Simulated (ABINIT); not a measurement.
The system is GeSe.

```
CELL_PARAMETERS angstrom
0.00000 2.80845 2.80845
2.80845 0.00000 2.80845
2.80845 2.80845 0.00000
ATOMIC_POSITIONS crystal
Se 0.50000 0.50000 0.50000
Ge 0.00000 0.00000 0.00000
```

Measurements of this composition are mostly on another form, of space group No. 62.

Base run:

* Program: ABINIT 10.8.3 (patched build)
* Functional: PBEsol
* Potentials or basis: JTH PAW PBE v2.0
* Cutoff: 707 eV
* k mesh: 8 × 8 × 8
* Occupations: fermi-dirac, width 0.05 eV
* Spin: no spin polarisation

Its results: band gap on the k mesh 0.22 eV, direct; pressure -1.9 GPa.

Task: The run is repeated on the same cell with these changes: functional from PBEsol to SCAN. What comes out?

Result: Band gap on the k mesh 0.02 eV, direct; pressure -0.1 GPa.

Caveats: the PAW data sets were made with another functional, which shifts forces and pressure a little; the mesh misses the band edges, which the band path finds closer together (some runs).

Wall-clock times with 2 atoms in the input: PBEsol band structure, 87 s; SCAN band structure, 4.9 min. They ran on one thread of Intel Xeon 6975P-C (Granite Rapids). The times give a sense of scale, and aren't a controlled comparison. The hosts were shared with other jobs, which can slow a run.
